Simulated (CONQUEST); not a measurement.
# SiC (Moissanite 3C) under changes of volume

One of the cells (10.346 Å³/atom); the others are scaled copies at fixed shape and fractional positions:

```xyz
4
Lattice="3.0816 0.0000 0.0000 0.0000 3.0816 0.0000 0.0000 0.0000 4.3580" Properties=species:S:1:pos:R:3 pbc="T T T"
Si    0.0000    0.0000    0.0000
Si    1.5408    1.5408    2.1790
C     0.0000    1.5408    1.0895
C     1.5408    0.0000    3.2685
```

| Property | Result |
| --- | --- |
| Program | CONQUEST 1.3 |
| Functional | SOGGA |
| Potentials or basis | PseudoDojo NC PBEsol, SZP, grid of 32 × 32 × 40 points |
| k mesh | 6 × 6 × 4 |
| Occupations | fermi-dirac, width 0.05 eV |
| Spin | no spin polarisation |

```csv
volume (Å³/atom),energy over the lowest point (meV/atom),pressure (GPa),gap on the mesh (eV)
9.725,70.78,24.4,1.20
9.932,?,?,?
10.139,22.73,13.1,1.24
10.346,9.30,7.9,1.25
10.553,2.03,3.4,1.27
10.760,0.00,-0.4,1.28
10.967,2.95,-4.2,1.30
```

Q: What does the run at 9.932 Å³/atom give?

A: Energy over the lowest point 43.02 meV/atom; pressure 18.6 GPa; gap on the mesh 1.22 eV.

Worked out: A Birch-Murnaghan fit of order 3 (a polynomial in V^(-2/3)) to the other rows has its minimum at 10.74 Å³/atom with B0 = V·E''(V) = 196 GPa and B' = 4.9. It gives 42.94 meV/atom at 9.932 Å³/atom, against the run's 43.02, and -dE/dV = 18.5 GPa, against 18.6. A straight line through the other rows of the gap, of slope 0.806 eV per unit of ln V, gives 1.22 eV, against the run's 1.22.

Energies are extrapolated to zero smearing.

Caveats: the potentials were made for another functional, which shifts forces and pressure; the atomic basis is small; the basis of atomic orbitals isn't converged, which shifts pressures, moduli and gaps; the run breaks the cell's symmetry a little (some runs).

A mesh can miss the band edges.

Run times: 7 timed runs behind this (SOGGA equation of state) took 20 to 24 s of wall time each (median 23 s), on one thread of Intel Xeon Platinum 8375C (Ice Lake). Launch command: `Conquest`. The hosts were shared, so the times are rough.
